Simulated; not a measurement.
Method: DFT PBE, scalar-relativistic, plane waves, PAW. All cells share a 420 eV cutoff and Γ-centred k meshes spaced at most about 0.3 Å⁻¹ (2π included). No spin polarisation.

Each guess is relaxed in cell and atoms at zero pressure, on a coarse mesh first where it starts far from rest and then on a converged one. The steps can't lower the symmetry of the start, but it can rise. Energies are static (0 K, no zero-point motion).

This guess for NaSbF6 isn't its lowest structure:

```cif
data_structure
_symmetry_space_group_name_H-M 'P-6m2'
_symmetry_Int_Tables_number 187
_cell_length_a 5.7288
_cell_length_b 5.7288
_cell_length_c 5.5774
_cell_angle_alpha 90.000
_cell_angle_beta 90.000
_cell_angle_gamma 120.000
_cell_volume 158.52
loop_
_atom_site_label
_atom_site_type_symbol
_atom_site_symmetry_multiplicity
_atom_site_Wyckoff_symbol
_atom_site_fract_x
_atom_site_fract_y
_atom_site_fract_z
_atom_site_occupancy
Na1 Na 1 b 0.00000 0.00000 0.50000 1
Sb1 Sb 1 c 0.33333 0.66667 0.00000 1
F1 F 6 n 0.65102 0.82551 0.23826 1
```

Task: Where does the relaxation end?

Result: P-6m2 at 19.8 Å³/atom → P-6m2 at 19.5 Å³/atom. Conventional cell: a = 5.731 Å, c = 5.482 Å. Na is surrounded by 6 F at 2.36 Å; around Sb lie 6 F at 1.93 Å; around F lie 1 Sb at 1.93 Å and 1 Na at 2.36 Å.

```
Na Sb F
1.0
     5.73083    0.00000    0.00000
    -2.86541    4.96304    0.00000
     0.00000    0.00000    5.48244
Na Sb F
1 1 6
Cartesian
  0.0000 0.0000 2.7412
  0.0000 3.3087 0.0000
  1.2943 4.0559 1.2285
  -1.2943 4.0559 1.2285
  0.0000 1.8142 1.2285
  1.2943 4.0559 4.2539
  -1.2943 4.0559 4.2539
  0.0000 1.8142 4.2539
```

Task: How far does this end lie above the lowest form of NaSbF6 relaxed in the same way, and what is that form?

Result: It lies 143 meV/atom above the lowest of the 3 forms computed, a structure that the Crystallography Open Database (COD) lists. Space group Fm-3m (No. 225), cubic, a = 8.504 Å. Na has 6 F at 2.33 Å; Sb has 6 F at 1.92 Å; around F lie 1 Sb at 1.92 Å and 1 Na at 2.33 Å. That form has 19.2 Å³/atom and a gap of 4.93 eV on its mesh; the guess's end has 3.76 eV. Counting F atoms around Na and Sb (those within 1.25 times the shortest such distance or 1.15 times the sum of covalent radii), the guess's end and the lowest form both have Na 6, Sb 6.

These runs have no spin–orbit coupling, which can matter for Sb. Kohn–Sham gaps at this level usually fall short of measured ones. The missing spin–orbit coupling can work the other way here. Some candidate types were left out of the draw beforehand, so a known form may be missing.
